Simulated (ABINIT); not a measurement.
Runs of ABINIT 10.8.3 (patched build) on FeB2. The structure is hexagonal, space group P6/mmm (No. 191). The conventional cell has a = 3.045 Å, b = 3.045 Å, c = 3.035 Å, α = 90.00°, β = 90.00°, γ = 120.00°. Around Fe (site symmetry 6/mmm) lie 12 B at 2.32 Å. Around B (site symmetry -6m2) lie 3 B at 1.76 Å. 

```tsv
task	level	potentials or basis	cell	k mesh	cutoff (eV)	cutoff smearing ecutsm (Ha)	stop of the response cycle (tolvrs)	acoustic sum rule (asr)	cell freedom (optcell)	optimiser (ionmov)	gap on the mesh (eV)	pressure (GPa)	moment (μB)
single point	LDA	PseudoDojo NC SR LDA v0.4.1 standard	as given	8 × 8 × 7	1252	-	-	-	-	-	none	-27.4	1.90
phonons	PBEsol	PseudoDojo NC SR PBEsol v0.4.1 standard	cell relaxed at zero pressure by an earlier run	8 × 8 × 8, shifted	1225	0.5	1e-10	1	-	-	-	0.0	0.74
relaxation of cell and atoms	PBEsol	PseudoDojo NC SR PBEsol v0.4.1 standard	relaxed	8 × 8 × 7	1225	0.5	-	-	2	2	none	0.0	0.76
single point	PBEsol	PseudoDojo NC SR PBEsol v0.4.1 standard	cell relaxed	8 × 8 × 7	1225	-	-	-	-	-	none	(a)	0.76
optical spectrum	LDA	PseudoDojo NC SR LDA v0.4.1 standard	as given	12 × 12 × 10, shifted	1252	-	-	-	-	-	-	-26.5	(b)
```

Alike in all rows: spin collinear, ferromagnetic start; smearing fermi-dirac 0.05 eV.

Q: Estimate the missing entries.

A: (a) -0.1; (b) 2.03.

Caveats: a cell with one magnetic atom can't hold antiferromagnetic order, which such compounds often take; so large a pressure means that the cell lies far from this level's equilibrium, or that cutoff or potentials fall short (some runs); the mesh is coarse for a metal's response (some runs); this build's spin-polarised response under this functional may be imprecise (some runs); the intraband (Drude) term is left out (some runs); spectra need much finer meshes, so this one isn't converged (some runs).

A gap of «none» marks a metal or a gap under the smearing width.

Timing: 5 timed runs behind this took 24 s to 5.9 min of wall time each (median 2.8 min), on 4 MPI ranks of Arm Neoverse V2. Among them: PBEsol single point (3 atoms), 24 s; LDA single point (3 atoms), 29 s; PBEsol phonon run, 4.3 min; PBEsol cell relaxation (3 atoms), 5.9 min. Launch command of the longest: `mpirun --bind-to none -np 4 abinit run.abi > log 2>&1`. Each time covers all that its run computed. The hosts were shared, so the times are rough.
